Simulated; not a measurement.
# Ti: energies, forces and stress near the listed structure

Aim: see how energy, forces, stress and gap of Ti answer to further strains and shifts, swapped elements, distortions that keep the symmetry. Nothing is relaxed unless a step says so.

Computed with an electronic-structure code (DFT PBE, scalar-relativistic, plane waves, PAW, unless a step's input says otherwise).

1 further run of the same task is left out (set aside as unsound or not needed).

**1. The starting structure**

Symmetry: Fm-3m, No. 225, cubic system. Conventional cell: a = 4.060 Å, b = 4.060 Å, c = 4.060 Å, α = 90.00°, β = 90.00°, γ = 90.00°. Ti (site symmetry m-3m) has 12 Ti at 2.87 Å as nearest neighbours.

As a file:

```xyz
1
Lattice="0.0000 2.0300 2.0300 2.0300 0.0000 2.0300 2.0300 2.0300 0.0000" Properties=species:S:1:pos:R:3 pbc="T T T"
Ti    0.0000    0.0000    0.0000
```

The structure comes from the Crystallography Open Database.

**2. Substitution of an element, cell strained: Ti → V, first probe**

Against the listed cell: V takes all sites of Ti, and lengths are scaled by 0.974 as a first guess of the size; strain xx, yy, zz, yz, xz, xy = -2.1, -2.1, -2.1, +0.0, +0.0, +0.0 %.

input.yaml

```yaml
crystal:
  lattice:
    - [0.0, 1.9351817704, 1.9351817704]
    - [1.9351817704, 0.0, 1.9351817704]
    - [1.9351817704, 1.9351817704, 0.0]
  atoms:
    - { symbol: V, position: [0.0, 0.0, 0.0], spin: 2.0 }
basis:
  ecutwfc: 420
kpoints:
  mp_grid: { grid: [8, 8, 8] }
hamiltonian:
  xc: pbe
scf:
  occupations: { method: gaussian, width: 0.1 }
  lower_state_search: "off"
output:
  forces: true
  stress: true
  eigenvalues: true
  populations: true
magnetization:
  spin_polarized: true
```

Output:

```text
[... 49 lines left out ...]
SCF 1 converged in 20 iterations: F = -2912.149710 eV  dr2 = 7.86e-14
SCF converged after 20 iterations
Magnetization: 0.0000 μB (6.5000 up, 6.5000 down)
Absolute magnetization: 0.0000 μB (∫|ρ↑−ρ↓|, with the PAW one-centre terms)
Spin contamination: 0.0000 ħ² per cell (⟨S²⟩ above its minimum at these occupations)
Per-site moments (μB) at R_I (Å): [(4.266555586755353e-6, 1.1289136259597035)]
Free energy (F): -2912.149710 eV
Harris-Foulkes:  -2912.149710 eV  (|F-HF|=9.09e-13)
Internal energy: -2912.137994 eV  (E = F + TS)
E sigma→0 (E₀):  -2912.143852 eV
Entropy (-TS):   -0.011715 eV (-11.715 meV/atom)
Fermi energy:    15.470015 eV
--- Per-component energies (eV) ---
  E_band       = -162.727227
  E_kinetic    = 334.347913
  E_local      = -944.361427  (includes V_loc(G=0)·N_el)
  E_nonlocal   = -46.054909
  E_hartree    = 427.270755
  E_xc         = -129.866292
  E_vxc        = -164.573187  (∫ρ·V_xc dr)
  E_paw        = -1112.079271  (= ΣΔE_a)
  E_vpaw       = -196.627395  (= ΣTr[D̂ρ^β])
  E_aug_tail   = 0.000280  (compensation charges beyond the density's cutoff)
  E_ewald      = -1441.395043
  E_smearing   = -0.011715  (= −TS)
  E_closure    = -0.000000  (closes the sum)
  Σ components = -2912.149710   (vs F -2912.149710, Δ=0.00e0)
--- Forces (eV/Å), atoms counted from 1 ---
  atom   1  V     -0.00000000     0.00000000     0.00000000
  max |Σ_I F_I| component: 1.40e-31 eV/Å
--- Stress (GPa, compression-positive) ---
       -6.431718      -0.000000      -0.000000
       -0.000000      -6.431718      -0.000000
        0.000000      -0.000000      -6.431718
  P = ⅓ Tr σ = -6.4317 GPa (-64.317 kbar)
--- Band table (eV; the first three rows and the last of 58) ---
  k-point 0 ↑: bands = ["-48.6486", "-22.0573", "-22.0573", "-22.0573", "8.7416", "15.6172", "15.6172", "15.6172", "17.2591", "17.2591", "32.8807", "37.7898"]
  k-point 1 ↑: bands = ["-48.6287", "-22.1642", "-22.0708", "-22.0708", "9.2873", "15.3513", "15.7840", "15.7840", "17.1758", "17.1758", "32.8457", "34.7812"]
  k-point 2 ↑: bands = ["-48.5805", "-22.4177", "-22.1034", "-22.1034", "10.6895", "14.9245", "15.8869", "15.8869", "17.3542", "17.3542", "29.6024", "33.5644"]
  k-point 28 ↓: bands = ["-48.4667", "-22.5156", "-22.5156", "-22.3175", "13.2924", "14.4871", "14.4871", "16.9773", "18.6366", "24.3837", "24.3837", "26.4567"]
--- Löwdin populations: 1 site ---
  site symbol       q [e]    m [muB]
     0      V     12.8361     0.0000
  spilling = 0.012606 (of n_electrons = 13.000000)
```

Wall time 2 s (1 thread of an x86-64 CPU, shared host); peak memory 0.32 GiB.

Per atom:

```tsv
atom	Löwdin electrons
V1	12.84
```

The Löwdin counts miss 0.16 of the 13 electrons, which the atomic orbitals do not span, so they are no charges.

**3. Substitution of an element, cell strained: Ti → V**

input.yaml

```yaml
crystal:
  lattice:
    - [0.0, 1.9351817704, 1.9351817704]
    - [1.9351817704, 0.0, 1.9351817704]
    - [1.9351817704, 1.9351817704, 0.0]
  atoms:
    - { symbol: V, position: [0.0, 0.0, 0.0] }
basis:
  ecutwfc: 420
kpoints:
  mp_grid: { grid: [18, 18, 18] }
hamiltonian:
  xc: pbe
scf:
  occupations: { method: gaussian, width: 0.1 }
output:
  forces: true
  stress: true
  eigenvalues: true
```

Output:

```text
Warning: RAYON_NUM_THREADS=1 ignored (pool sized by the plan → 1); use --threads N
Engine: dft, x86_64-unknown-linux-gnu
Pseudopotentials: kind: paw
Pseudopotential: V, paw, valence charge 13, recommended cutoff 420 eV (normal), V.paw
Functional definition: PBE
  parameter kappa = 0.804
  parameter beta = 0.06672455060314922
  exchange = pbe_x(kappa = kappa, mu = beta*pi^2/3)
  correlation = pbe_c(beta = beta)
Crystal: 1 atoms, lattice volume = 14.494 Å³
Basis set: ecut = 420 eV, 283 PW (Γ), exchange–correlation on 40×40×40 points (8 copies of the dense FFT grid, shifted against one another)
Bands: 11, of which v1, the nominal top of the filled ones, is band 7 counted from 1 (6 counted from 0)
Symmetry: 48 space group operations
Space group: Fm-3m (ITA 225), of the structure as read, at distance tolerance 2.4e-5 Å
k-points: 195 of 5832
Non-local potential: V, projectors of the file, l = 0: 3, l = 1: 2, l = 2: 3, l = 3: 1
PAW form: soft (Blöchl's): semilocal exchange-correlation on the pseudo side does not see the compensation charge
PAW one-centre angular grid: V, 590 points (default); XC on 64 Gauss nodes
Initial density: superposition of atomic densities (neutral atoms: chi_scale 0, normalization atom), corrected by the library's trained network
Initial wavefunctions: pseudopotential atomic-orbital guess
Functional: x = pbe(κ = 0.804, μ = 0.2195149727645171), c = pbe(β = 0.06672455060314922)
SCF iter   1: F=—  HF=-2912.158659 eV  |F-HF|=—  |Δ(HF+E_count)|=         —  Δρ=2.47e-3  dr2=6.56e-4  ethr=1.77e-3  ⟨swp⟩=4.0  Hψ=10707  notcnv=0
preconditioner: auto → none  [metal: Δε(μ)=0.007 eV  Ē_g=6.136 eV  σ=0.100 eV  W_gap=0.04  n_scr=0 (ndim 8)  ℏωp=21.8 eV  f_vac=0.000  D(μ)=1.90/eV (n_scr^D=26)]
SCF iter   2: F=—  HF=-2912.158570 eV  |F-HF|=—  |Δ(HF+E_count)|=   8.95e-5  Δρ=1.36e-3  dr2=1.38e-4  ethr=5.05e-6  ⟨swp⟩=2.2  Hψ=4909  notcnv=0
SCF iter   3: F=—  HF=-2912.158555 eV  |F-HF|=—  |Δ(HF+E_count)|=   1.47e-5  Δρ=5.64e-4  dr2=1.43e-5  ethr=1.06e-6  ⟨swp⟩=3.0  Hψ=3408  notcnv=0
SCF iter   4: F=—  HF=-2912.158577 eV  |F-HF|=—  |Δ(HF+E_count)|=   2.18e-5  Δρ=6.23e-5  dr2=1.37e-7  ethr=1.10e-7  ⟨swp⟩=2.2  Hψ=2551  notcnv=0
iter 5 did not close the SCF: its close was put off for the readings that it lacked (scf_convergence_deferred on its scf_iter line)
SCF iter   5: F=-2912.158577 eV  HF=-2912.158577 eV  |F-HF|=3.07e-9  |Δ(HF+E_count)|=   3.77e-7  Δρ=8.84e-6  dr2=4.51e-9  ethr=1.05e-9  ⟨swp⟩=2.1  Hψ=2657  notcnv=0
SCF iter   6: F=-2912.158577 eV  HF=-2912.158577 eV  |F-HF|=7.28e-12  |Δ(HF+E_count)|=   3.67e-9  Δρ=1.03e-6  dr2=7.51e-11  ethr=3.47e-11  ⟨swp⟩=1.4  Hψ=6702  notcnv=0
SCF 1 converged in 6 iterations: F = -2912.158577 eV  dr2 = 7.51e-11
SCF converged after 6 iterations
Free energy (F): -2912.158577 eV
Harris-Foulkes:  -2912.158577 eV  (|F-HF|=7.28e-12)
Internal energy: -2912.149067 eV  (E = F + TS)
E sigma→0 (E₀):  -2912.153822 eV
Entropy (-TS):   -0.009510 eV (-9.510 meV/atom)
Fermi energy:    15.453060 eV
--- Per-component energies (eV) ---
  E_band       = -162.603495
  E_kinetic    = 334.369373
  E_local      = -944.598321  (includes V_loc(G=0)·N_el)
  E_nonlocal   = -45.981094
  E_hartree    = 427.442326
  E_xc         = -129.860648
  E_vxc        = -164.566393  (∫ρ·V_xc dr)
  E_paw        = -1112.125939  (= ΣΔE_a)
  E_vpaw       = -196.712026  (= ΣTr[D̂ρ^β])
  E_aug_tail   = 0.000280  (compensation charges beyond the density's cutoff)
  E_ewald      = -1441.395043
  E_smearing   = -0.009510  (= −TS)
  E_closure    = 0.000000  (closes the sum)
  Σ components = -2912.158577   (vs F -2912.158577, Δ=0.00e0)
--- Forces (eV/Å), atoms counted from 1 ---
  atom   1  V     -0.00000000     0.00000000     0.00000000
  max |Σ_I F_I| component: 1.15e-31 eV/Å
--- Stress (GPa, compression-positive) ---
       -6.828815       0.000000       0.000000
       -0.000000      -6.828815       0.000000
       -0.000000       0.000000      -6.828815
  P = ⅓ Tr σ = -6.8288 GPa (-68.288 kbar)
--- Band table (eV; the first three rows and the last of 195) ---
  k-point 0: bands = ["-48.6346", "-22.0439", "-22.0439", "-22.0439", "8.7421", "15.6268", "15.6268", "15.6268", "17.2694", "17.2694", "32.8796"]
  k-point 1: bands = ["-48.6305", "-22.0660", "-22.0467", "-22.0467", "8.8526", "15.5686", "15.6650", "15.6650", "17.2468", "17.2468", "32.9300"]
  k-point 2: bands = ["-48.6187", "-22.1295", "-22.0548", "-22.0548", "9.1762", "15.4107", "15.7643", "15.7643", "17.1970", "17.1970", "32.9263"]
  k-point 194: bands = ["-48.4525", "-22.5383", "-22.4668", "-22.3040", "13.2521", "14.1853", "14.8362", "17.0410", "18.6488", "23.7272", "25.0441"]
```

Run time: 1.7 s. Hardware: 1 thread of an x86-64 CPU, shared host; peak memory 0.37 GiB.

**4. Substitution of an element, cell strained: Ti → Cr, first probe**

Against the listed cell: Cr takes all sites of Ti, and lengths are scaled by 0.921 as a first guess of the size; strain xx, yy, zz, yz, xz, xy = +4.8, +4.8, +4.8, +0.0, +0.0, +0.0 %.

input.yaml

```yaml
crystal:
  lattice:
    - [0.0, 1.9597918917, 1.9597918917]
    - [1.9597918917, 0.0, 1.9597918917]
    - [1.9597918917, 1.9597918917, 0.0]
  atoms:
    - { symbol: Cr, position: [0.0, 0.0, 0.0], spin: 3.0 }
basis:
  ecutwfc: 420
kpoints:
  mp_grid: { grid: [8, 8, 8] }
hamiltonian:
  xc: pbe
scf:
  occupations: { method: gaussian, width: 0.1 }
  lower_state_search: "off"
output:
  forces: true
  stress: true
  eigenvalues: true
  populations: true
magnetization:
  spin_polarized: true
```

Output:

```text
[... 54 lines left out ...]
SCF 1 converged in 27 iterations: F = -3376.939520 eV  dr2 = 8.30e-12
SCF converged after 27 iterations
Magnetization: 0.3806 μB (7.1903 up, 6.8097 down)
Absolute magnetization: 0.3867 μB (∫|ρ↑−ρ↓|, with the PAW one-centre terms)
Spin contamination: 0.0008 ħ² per cell (⟨S²⟩ above its minimum at these occupations)
Per-site moments (μB) at R_I (Å): [(0.3718237957007239, 1.1432702624767725)]
Free energy (F): -3376.939520 eV
Harris-Foulkes:  -3376.939520 eV  (|F-HF|=2.30e-10)
Internal energy: -3376.930139 eV  (E = F + TS)
E sigma→0 (E₀):  -3376.934829 eV
Entropy (-TS):   -0.009381 eV (-9.381 meV/atom)
Fermi energy:    13.930395 eV
--- Per-component energies (eV) ---
  E_band       = -214.515734
  E_kinetic    = 337.452014
  E_local      = -1403.278451  (includes V_loc(G=0)·N_el)
  E_nonlocal   = 77.944026
  E_hartree    = 593.142216
  E_xc         = -137.661629
  E_vxc        = -175.414475  (∫ρ·V_xc dr)
  E_paw        = -1193.843687  (= ΣΔE_a)
  E_vpaw       = -237.503501  (= ΣTr[D̂ρ^β])
  E_aug_tail   = 0.000348  (compensation charges beyond the density's cutoff)
  E_ewald      = -1650.684977
  E_smearing   = -0.009381  (= −TS)
  E_closure    = 0.000000  (closes the sum)
  Σ components = -3376.939520   (vs F -3376.939520, Δ=0.00e0)
--- Forces (eV/Å), atoms counted from 1 ---
  atom   1  Cr    -0.00000000     0.00000000     0.00000000
  max |Σ_I F_I| component: 1.27e-31 eV/Å
--- Stress (GPa, compression-positive) ---
      -33.553466      -0.000000      -0.000000
       -0.000000     -33.553466       0.000000
       -0.000000       0.000000     -33.553466
  P = ⅓ Tr σ = -33.5535 GPa (-335.535 kbar)
--- Band table (eV; the first three rows and the last of 58) ---
  k-point 0 ↑: bands = ["-57.8343", "-28.9271", "-28.9271", "-28.9271", "7.2231", "13.4727", "13.4727", "13.4727", "14.7163", "14.7163", "32.1730", "36.2991", "36.2991"]
  k-point 1 ↑: bands = ["-57.8249", "-28.9838", "-28.9348", "-28.9348", "7.7321", "13.2854", "13.6048", "13.6048", "14.6617", "14.6617", "31.2757", "33.5040", "36.0222"]
  k-point 2 ↑: bands = ["-57.8022", "-29.1191", "-28.9532", "-28.9532", "9.0808", "12.9923", "13.6901", "13.6901", "14.8115", "14.8115", "27.0124", "32.5922", "35.5543"]
  k-point 28 ↓: bands = ["-57.3540", "-28.7895", "-28.7895", "-28.6816", "11.9825", "12.9036", "12.9036", "14.9084", "16.1582", "21.8909", "21.8909", "23.8641", "24.5286"]
--- Löwdin populations: 1 site ---
  site symbol       q [e]    m [muB]
     0     Cr     13.8894     0.3864
  spilling = 0.007898 (of n_electrons = 14.000000)
```

It took 2.2 s on 1 thread of an x86-64 CPU, shared host; peak memory 0.31 GiB.

By site:

```tsv
atom	moment in the atom's sphere (μB)	Löwdin electrons
Cr1	0.37	13.89
```

**5. Substitution of an element, cell strained: Ti → Cr**

input.yaml: that of step 4 with these lines changed.

```diff
@@ -6,3 +6,3 @@
   atoms:
-    - { symbol: Cr, position: [0.0, 0.0, 0.0], spin: 3.0 }
+    - { symbol: Cr, position: [0.0, 0.0, 0.0], spin: 0.41 }
 basis:
@@ -10,3 +10,3 @@
 kpoints:
-  mp_grid: { grid: [8, 8, 8] }
+  mp_grid: { grid: [18, 18, 18] }
 hamiltonian:
@@ -15,3 +15,2 @@
   occupations: { method: gaussian, width: 0.1 }
-  lower_state_search: "off"
 output:
```

Output:

```text
Warning: RAYON_NUM_THREADS=1 ignored (pool sized by the plan → 1); use --threads N
[... 2 set-up lines as earlier in the session ...]
Pseudopotential: Cr, paw, valence charge 14, recommended cutoff 420 eV (normal), Cr.paw
[... 5 set-up lines as earlier in the session ...]
Crystal: 1 atoms, lattice volume = 15.054 Å³
Basis set: ecut = 420 eV, 283 PW (Γ), exchange–correlation on 40×40×40 points (8 copies of the dense FFT grid, shifted against one another)
Bands: 12, of which v1, the nominal top of the filled ones, is band 7 counted from 1 (6 counted from 0)
[... 1 set-up line as earlier in the session ...]
Space group: Fm-3m (ITA 225), of the structure as read, at distance tolerance 2.5e-5 Å
Magnetic group: BNS 225.116 (UNI 1618), of the structure as read, at distance tolerance 2.5e-5 Å
k-points: 195 of 5832
Non-local potential: Cr, projectors of the file, l = 0: 3, l = 1: 2, l = 2: 3, l = 3: 1
[... 1 set-up line as earlier in the session ...]
PAW one-centre angular grid: Cr, 590 points (default); XC on 64 Gauss nodes
Initial density: superposition of atomic densities (chi_scale 0.1, normalization cell)
Starting moments: Σ|m| = 0.41 μB on 1 of 1 site
[... 2 set-up lines as earlier in the session ...]
SCF iter   1: F=—  HF=-3378.395211 eV  |F-HF|=—  |Δ(HF+E_count)|=         —  Δρ=1.16e-1 (↑1.16e-1 ↓8.60e-2)  dr2=5.56e0  dr2_m=4.23e-2  M=0.165 μB ∫|m|=0.165 μB  β_m=0.30  ethr=3.10e-3  ⟨swp⟩=3.6  Hψ=21494  notcnv=0
Mixer restart at iter 1: flushing history
preconditioner: auto → none  [metal: Δε(μ)=0.005 eV  Ē_g=8.037 eV  σ=0.100 eV  W_gap=0.03  n_scr=0 (ndim 8)  ℏωp=23.4 eV  f_vac=0.000  D(μ)=1.89/eV (n_scr^D=26)]
SCF iter   2: F=—  HF=-3376.960861 eV  |F-HF|=—  |Δ(HF+E_count)|=    1.43e0  Δρ=1.96e-2 (↑1.87e-2 ↓1.96e-2)  dr2=1.67e-1  dr2_m=3.61e-4  M=0.317 μB ∫|m|=0.318 μB  β_m=0.32  ethr=3.10e-3  ⟨swp⟩=2.0  Hψ=12239  notcnv=0  defer=241
SCF iter   3: F=—  HF=-3376.938718 eV  |F-HF|=—  |Δ(HF+E_count)|=   2.21e-2  Δρ=1.16e-2 (↑1.16e-2 ↓1.14e-2)  dr2=3.50e-2  dr2_m=1.01e-3  M=0.335 μB ∫|m|=0.335 μB  β_m=0.59  ethr=1.19e-3  ⟨swp⟩=2.0  Hψ=7626  notcnv=0  defer=218
SCF iter   4: F=—  HF=-3376.930960 eV  |F-HF|=—  |Δ(HF+E_count)|=   7.76e-3  Δρ=1.43e-3 (↑1.29e-3 ↓1.43e-3)  dr2=7.28e-5  dr2_m=1.89e-4  M=0.345 μB ∫|m|=0.346 μB  β_m=0.79  ethr=2.50e-4  ⟨swp⟩=2.9  Hψ=9099  notcnv=0  defer=218
SCF iter   5: F=—  HF=-3376.931146 eV  |F-HF|=—  |Δ(HF+E_count)|=   1.87e-4  Δρ=1.61e-3 (↑1.61e-3 ↓7.96e-4)  dr2=8.96e-5  dr2_m=1.96e-4  M=0.357 μB ∫|m|=0.359 μB  β_m=0.90  ethr=5.20e-7  ⟨swp⟩=2.0  Hψ=7481  notcnv=0  defer=218
SCF iter   6: F=—  HF=-3376.931091 eV  |F-HF|=—  |Δ(HF+E_count)|=   5.50e-5  Δρ=1.53e-4 (↑1.53e-4 ↓1.22e-4)  dr2=2.37e-6  dr2_m=3.34e-7  M=0.368 μB ∫|m|=0.370 μB  β_m=0.93  ethr=5.20e-7  ⟨swp⟩=2.2  Hψ=6397  notcnv=0  defer=218
SCF iter   7: F=—  HF=-3376.931098 eV  |F-HF|=—  |Δ(HF+E_count)|=   6.52e-6  Δρ=1.61e-4 (↑1.61e-4 ↓1.15e-4)  dr2=3.70e-7  dr2_m=2.61e-6  M=0.369 μB ∫|m|=0.371 μB  β_m=0.93  ethr=1.69e-8  ⟨swp⟩=2.0  Hψ=5575  notcnv=0  defer=218
SCF iter   8: F=—  HF=-3376.931098 eV  |F-HF|=—  |Δ(HF+E_count)|=   1.37e-7  Δρ=2.21e-5 (↑1.30e-5 ↓2.21e-5)  dr2=1.02e-8  dr2_m=4.21e-8  M=0.371 μB ∫|m|=0.373 μB  β_m=0.97  ethr=2.64e-9  ⟨swp⟩=2.1  Hψ=6406  notcnv=0  defer=218
SCF iter   9: F=—  HF=-3376.931098 eV  |F-HF|=—  |Δ(HF+E_count)|=  6.97e-10  Δρ=4.16e-6 (↑4.16e-6 ↓4.86e-7)  dr2=2.35e-9  dr2_m=5.87e-10  M=0.371 μB ∫|m|=0.373 μB  β_m=0.98  ethr=7.31e-11  ⟨swp⟩=2.1  Hψ=6550  notcnv=0  defer=218
SCF iter  10: F=-3376.931098 eV  HF=-3376.931098 eV  |F-HF|=2.82e-10  |Δ(HF+E_count)|=  2.27e-10  Δρ=1.07e-6 (↑1.07e-6 ↓5.35e-7)  dr2=3.42e-10  dr2_m=1.17e-11  M=0.371 μB ∫|m|=0.373 μB  ethr=1.68e-11  ⟨swp⟩=3.0  Hψ=15080  notcnv=0
SCF 1 converged in 10 iterations: F = -3376.931098 eV  dr2 = 3.42e-10
Initial density: read from a saved state, or passed on in memory by an earlier SCF of this step, an earlier step, the calling program or the single point that the run made first
Starting moments: Σ|m| = 0.41 μB on 1 of 1 site; this step starts from the density that it was given
Initial wavefunctions: those read from a saved state, or passed on in memory by an earlier step or the calling program
iter 1 solved again at ethr=2.44e-12 eV; its pass at ethr=7.14e-6 eV (dr2=3.41e-10 eV) is discarded
SCF iter   1: F=—  HF=-3376.931098 eV  |F-HF|=—  |Δ(HF+E_count)|=         —  Δρ=1.07e-6 (↑1.07e-6 ↓5.34e-7)  dr2=3.41e-10  dr2_m=1.17e-11  M=0.371 μB ∫|m|=0.373 μB  ethr=2.44e-12  ⟨swp⟩=1.0  Hψ=32265  notcnv=0
preconditioner: auto → none  [metal: Δε(μ)=0.009 eV  Ē_g=7.535 eV  σ=0.100 eV  W_gap=0.05  n_scr=0 (ndim 8)  ℏωp=23.4 eV  f_vac=0.000  D(μ)=2.23/eV (n_scr^D=26)]
SCF iter   2: F=—  HF=-3376.904530 eV  |F-HF|=—  |Δ(HF+E_count)|=   2.66e-2  Δρ=5.02e-2 (↑5.02e-2 ↓1.34e-2)  dr2=2.11e-1  dr2_m=1.24e-1  M=1.493 μB ∫|m|=1.503 μB  ethr=7.14e-6  ⟨swp⟩=1.0  Hψ=29037  notcnv=0
SCF iter   3: F=—  HF=-3376.897577 eV  |F-HF|=—  |Δ(HF+E_count)|=   6.95e-3  Δρ=1.35e-2 (↑1.35e-2 ↓1.12e-2)  dr2=1.28e-3  dr2_m=2.08e-2  M=1.146 μB ∫|m|=1.152 μB  ethr=7.14e-6  ⟨swp⟩=1.0  Hψ=15296  notcnv=0
an SCF towards Hund's moment on open shells that bore less, with the run's symmetry operations kept, reached no lower state that the run goes on to. This is no proof of a minimum
SCF converged after 10 iterations
Magnetization: 0.3711 μB (7.1855 up, 6.8145 down)
Absolute magnetization: 0.3729 μB (∫|ρ↑−ρ↓|, with the PAW one-centre terms)
Spin contamination: 0.0007 ħ² per cell (⟨S²⟩ above its minimum at these occupations)
Per-site moments (μB) at R_I (Å): [(0.35355841561341816, 1.1432702624767725)]
Free energy (F): -3376.931098 eV
Harris-Foulkes:  -3376.931098 eV  (|F-HF|=2.82e-10)
Internal energy: -3376.919935 eV  (E = F + TS)
E sigma→0 (E₀):  -3376.925516 eV
Entropy (-TS):   -0.011163 eV (-11.163 meV/atom)
Fermi energy:    13.968002 eV
--- Per-component energies (eV) ---
  E_band       = -214.291996
  E_kinetic    = 337.549698
  E_local      = -1403.623759  (includes V_loc(G=0)·N_el)
  E_nonlocal   = 78.001125
  E_hartree    = 593.400272
  E_xc         = -137.660338
  E_vxc        = -175.413079  (∫ρ·V_xc dr)
  E_paw        = -1193.902303  (= ΣΔE_a)
  E_vpaw       = -237.607772  (= ΣTr[D̂ρ^β])
  E_aug_tail   = 0.000348  (compensation charges beyond the density's cutoff)
  E_ewald      = -1650.684977
  E_smearing   = -0.011163  (= −TS)
  E_closure    = 0.000000  (closes the sum)
  Σ components = -3376.931098   (vs F -3376.931098, Δ=0.00e0)
--- Forces (eV/Å), atoms counted from 1 ---
  atom   1  Cr    -0.00000000     0.00000000     0.00000000
  max |Σ_I F_I| component: 1.23e-31 eV/Å
--- Stress (GPa, compression-positive) ---
      -33.604119       0.000000      -0.000000
        0.000000     -33.604119       0.000000
        0.000000      -0.000000     -33.604119
  P = ⅓ Tr σ = -33.6041 GPa (-336.041 kbar)
--- Band table (eV; the first three rows and the last of 390) ---
  k-point 0 ↑: bands = ["-57.8016", "-28.8954", "-28.8954", "-28.8954", "7.2139", "13.4945", "13.4945", "13.4945", "14.7452", "14.7452", "32.1477", "36.2933"]
  k-point 1 ↑: bands = ["-57.7996", "-28.9071", "-28.8970", "-28.8970", "7.3164", "13.4535", "13.5248", "13.5248", "14.7299", "14.7299", "32.0868", "35.1956"]
  k-point 2 ↑: bands = ["-57.7941", "-28.9408", "-28.9015", "-28.9015", "7.6182", "13.3416", "13.6037", "13.6037", "14.6970", "14.6970", "31.5661", "33.7168"]
  k-point 194 ↓: bands = ["-57.3468", "-28.8025", "-28.7639", "-28.6751", "11.9478", "12.6635", "13.1905", "14.9522", "16.1644", "21.2439", "22.5664", "23.8514"]
--- Löwdin populations: 1 site ---
  site symbol       q [e]    m [muB]
     0     Cr     13.8892     0.3720
  spilling = 0.007911 (of n_electrons = 14.000000)
```

Wall time 13 s (1 thread of an x86-64 CPU, shared host); peak memory 0.52 GiB.

Per atom:

```tsv
atom	moment in the atom's sphere (μB)	Löwdin electrons
Cr1	0.35	13.89
```

[end of part 1 of 2]
